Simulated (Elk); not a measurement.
**Band structure of MgCl2**

```yaml
crystal:
  lattice:
    - [3.64100, 0.00000, 0.00000]
    - [-1.82050, 3.15320, 0.00000]
    - [0.00000, 0.00000, 5.92700]
  atoms:
    - { symbol: Mg, position: [0.00000, 0.00000, 0.00000] }
    - { symbol: Cl, position: [0.33333, 0.66667, 0.23000] }
    - { symbol: Cl, position: [0.66667, 0.33333, 0.77000] }
```

Atom numbers follow the list: Mg1, Cl2, Cl3.

The geometry is COD entry 8103685, unchecked; take it as a test cell.

All numbers below come from DFT, PBE, all-electron APW+lo, Dirac cores, scalar-relativistic bands (Elk 11.2.3 with local patches).

The runs use a Γ-centred 9×9×5 k mesh, Fermi–Dirac smearing of 0.0136 eV, R·Kmax = 8 on the mean sphere radius, lmax = 10, no spin polarisation; Elk's stock basis has no local orbital for empty d or f shells, so empty levels can lie too high; no run of a second program bears this one out, and levels, gaps and moments can depend on Elk's basis and start.

Points in fractions of the reciprocal vectors of this cell: Γ (0, 0, 0), M (0.5, 0, 0), K (0.333, 0.333, 0), A (0, 0, 0.5), L (0.5, 0, 0.5), H (0.333, 0.333, 0.5). The path joins them by straight lines in the order Γ–M–K–Γ–A–L–H–A–L; legs that retrace an earlier one aren't tabulated. Energies are in eV from the top of the valence band.

(1) List the levels at K between -8 and 6 eV.

(2) List the levels at Γ between -8 and 6 eV.

(3) List the levels at H between -8 and 6 eV.

(4) What is the band gap?

(5) What is the character of the state at the top of the valence band on the path?

(6) What is the character of the state at the bottom of the conduction band on the path?

Results:

(1) -3.01, -2.34 (×2), -1.64, -0.95 (×2).

(2) -3.11, -0.71 (×2), -0.27 (×2), 0.00, 5.56.

(3) -2.86, -2.63 (×2), -1.88, -0.50 (×2).

(4) 5.56 eV, direct at Γ.

(5) Cl p 79 % inside the spheres, with 20 % between them (or in higher l).

(6) Cl s 19 %, Mg s 17 %, Cl p 3 % inside the spheres, with 61 % between them (or in higher l).

Cost: the Elk run behind this (3 atoms in its input) took 58 s of wall time on one thread (processor not recorded).
